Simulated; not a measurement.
**NbB2 under changes of volume**

One of the cells (9.089 Å³/atom); the others are scaled copies at fixed shape and fractional positions:

```
Nb B
1.0
     3.08600    0.00000    0.00000
    -1.54300    2.67255    0.00000
     0.00000    0.00000    3.30600
Nb B
1 2
Cartesian
  0.0000 0.0000 0.0000
  1.5430 0.8909 1.6530
  0.0000 1.7817 1.6530
```

* Program: an electronic-structure code
* Functional: PBE
* Potentials or basis: PseudoDojo standard (PBE files)
* Cutoff: 1116 eV (not typed: the program's choice for these potentials)
* k mesh: 10 × 10 × 8
* Occupations: gaussian, width 0.05 eV
* Spin: spin-orbit coupling, no magnetisation

| volume (Å³/atom) | energy over the lowest point (meV/atom) | pressure (GPa) |
| --- | --- | --- |
| 8.543 | 61.63 | 28.4 |
| 8.725 | 34.02 | 20.4 |
| 8.907 | 15.07 | 13.1 |
| 9.089 | 3.98 | 6.5 |
| 9.271 | 0.00 | 0.6 |
| 9.452 | 2.48 | -4.8 |
| 9.634 | ? | ? |

Problem. What does the run at 9.634 Å³/atom give?

Solution. Energy over the lowest point 10.81 meV/atom; pressure -9.8 GPa.

Worked out: A Birch-Murnaghan fit of order 3 (a polynomial in V^(-2/3)) to the other rows has its minimum at 9.29 Å³/atom with B0 = V·E''(V) = 288 GPa and B' = 3.9 at fixed shape and positions, which overstates the stiffness. It gives 10.83 meV/atom at 9.634 Å³/atom, against the run's 10.81, and -dE/dV = -9.8 GPa, against -9.8.

Energies are extrapolated to zero smearing.

Run times: 7 timed runs behind this (PBE single point with spin-orbit coupling; inputs of 3 atoms) took 9.9 to 21 s of wall time each (median 11 s), on 2 threads of Arm Neoverse V2. Launch command: `dft run input.yaml --threads 2 --pin off --max-ram 5120MiB --backend cpu --events-out ev --progress --plain --runs-dir out`. The hosts were shared, so the times are rough. The program was a development build.
